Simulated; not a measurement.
**Sc2ZnS4, one structure, two calculations**

Cell: a computed structure from the Materials Project (it need not be an observed phase), atoms as given.

```cif
data_Sc2ZnS4
_symmetry_space_group_name_H-M 'Fd-3m:1'
_symmetry_Int_Tables_number 227
_cell_length_a 10.5004
_cell_length_b 10.5004
_cell_length_c 10.5004
_cell_angle_alpha 90.000
_cell_angle_beta 90.000
_cell_angle_gamma 90.000
loop_
_atom_site_label
_atom_site_type_symbol
_atom_site_symmetry_multiplicity
_atom_site_Wyckoff_symbol
_atom_site_fract_x
_atom_site_fract_y
_atom_site_fract_z
Sc Sc 16 c 0.6250 0.3750 0.8750
Zn Zn 8 b 0.2500 0.2500 0.7500
S S 32 e 0.3794 0.6206 0.1206
```

One atom of each set is listed; the run and its k-mesh use a cell of 14 atoms with edges of 7.42, 7.42, 7.42 Å.

First run. The numbers come from a DFT calculation (PBE, plane waves and PAW, scalar-relativistic, 420 eV cutoff, Γ-centred 5×5×5 k-points, Fermi–Dirac smearing 0.02 eV).

| site | V_zz (10²¹ V/m²) | η |
| --- | --- | --- |
| Sc | 0.75 | 0.00 |
| S | 5.88 | 0.00 |

Second run. The same atoms and settings, except that the functional is r2SCAN and the cutoff is 500 eV.

**Question.** What does the second run give?

**Answer.** 

```csv
site,V_zz,η,change of V_zz
Sc,0.70,0.00,-0.05
S,5.50,0.00,-0.38
```

The largest change of V_zz is on S, from 5.88 to 5.50. In per cent, |V_zz| changes by -8 on Sc, -7 on S (all sites that start above 0.5). Sites without a gradient aren't listed.

For the first run: With a gap of 0.5 eV on this mesh, small gradients can still move by 0.1 × 10²¹ V/m² or more as the k-mesh gets denser.
For the second run: With a gap of 0.9 eV on this mesh, small gradients can still move by 0.1 × 10²¹ V/m² or more as the k-mesh gets denser.

Run times: of two timed runs behind this (inputs of 14 atoms), the shorter took 11 s of wall time and the longer 23 s, on one thread of Intel Xeon 6975P-C (Granite Rapids). Launch command: `dft run input.yaml --threads 1 --pin off --max-ram 2560MiB --backend cpu --events-out ev --progress --plain --runs-dir out`. The hosts were shared, so the times are rough. The program was a development build.
